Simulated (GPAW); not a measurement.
Runs of GPAW 26.7.0 on BN. It takes space group F-43m (No. 216, cubic). The conventional cell has a = 3.626 Å, b = 3.626 Å, c = 3.626 Å, α = 90.00°, β = 90.00°, γ = 90.00°. N (site symmetry -43m) is surrounded by 4 B at 1.57 Å. B (site symmetry -43m) is surrounded by 4 N at 1.57 Å. The cell is a database's computed one.

| task | level | potentials or basis | cell | optimizer | fmax | max steps | target pressure | convergence | gap on the mesh (eV) | pressure (GPa) |
| --- | --- | --- | --- | --- | --- | --- | --- | --- | --- | --- |
| relaxation of cell and atoms | revPBE | the program's PAW data sets (release 1.2.1) made for this functional, pw | relaxed to -2 GPa | BFGS | 0.01 eV/Å | 40 | -2 GPa | density=1e-05 forces=0.0001 | 4.54 | -2.0 |
| relaxation of cell and atoms | LDA | the program's PAW data sets (release 1.2.1) made for this functional, pw | relaxed to 10 GPa | BFGS | 0.05 eV/Å | 100 | 10 GPa | density=1e-05 forces=0.0001 | (a) | 11.0 |
| band structure | PBEsol | PAW data sets generated in the run's folder for this functional, pw | as given | - | - | - | - | - | (b) | -7.5 |
| band structure | LDA | the program's PAW data sets (release 1.2.1) made for this functional, pw | as given | - | - | - | - | - | 4.42 | -15.5 |
| relaxation of cell and atoms | PBEsol | PAW data sets generated in the run's folder for this functional, pw | relaxed to -1 GPa | FIRE | 0.05 eV/Å | 100 | -1 GPa | density=1e-05 forces=0.0001 | 4.37 | -0.7 |

Alike in all rows: no spin polarisation; k mesh 13 × 13 × 13; cutoff (eV) 800; smearing fermi-dirac 0.05 eV.

Estimate the missing entries.

(a) 4.50; (b) 4.35.

Caveats: the real-space grid changes only in steps as the cell moves (some runs); an odd mesh through Γ misses points on the zone boundary, where band edges often lie (some runs); so large a pressure means that the cell lies far from this level's equilibrium, or that cutoff or potentials fall short (some runs).

Runs at the PBE level aren't shown here.

Wall-clock times with 2 atoms in the input: PBEsol band structure, 26 s; LDA band structure, 27 s; revPBE cell relaxation, 39 s; LDA cell relaxation, 40 s; PBEsol cell relaxation, 51 s. They ran on one thread of Arm Neoverse V1. This isn't a like-for-like benchmark. The hosts were shared with other jobs.
